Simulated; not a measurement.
A run of the program:

File input.yaml:

```yaml
crystal:
  lattice:
    - [3.8288137933, 0.0, 0.0]
    - [0.0, 3.8288137933, 0.0]
    - [0.0, 0.0, 3.8288137933]
  atoms:
    - { symbol: Sr, position: [0.0, 0.0, 0.0] }
    - { symbol: Fe, position: [0.5, 0.5, 0.5], spin: 3.0 }
    - { symbol: O, position: [0.5, 0.5, 0.0] }
    - { symbol: O, position: [0.5, 0.0, 0.5] }
    - { symbol: O, position: [0.0, 0.5, 0.5] }
hamiltonian:
  xc: pbe
  pseudopotentials: { kind: paw }
magnetization:
  spin_polarized: true
kpoints:
  mp_grid: { grid: [5, 5, 5] }
scf:
  occupations: { method: fermi_dirac, width: 0.05 }
output:
  forces: true
  stress: true
  eigenvalues: true
  write_density: true
  write_potential: true
  elf: true
  volumetric_format: npy
relax:
  f_tol: 0.01
  max_steps: 40
  cell: { stress_tol: 0.05, p_target: 5.0 }
```

Potentials or basis: built-in PAW.

Command:

```bash
$ dft run input.yaml --threads 2 --pin off --max-ram 5632MiB --backend cpu --events-out ev --progress --plain --runs-dir out
```

Hardware: 2 threads of Arm Neoverse V1 (shared host).

Task: Estimate the wall time of this run.

Result: It took 12 s on 2 threads of Arm Neoverse V1, on a shared host, peak memory 0.34 GiB. Counts: scf iterations 59, plane waves 1045, k points 10, bands 29, ion steps 7.
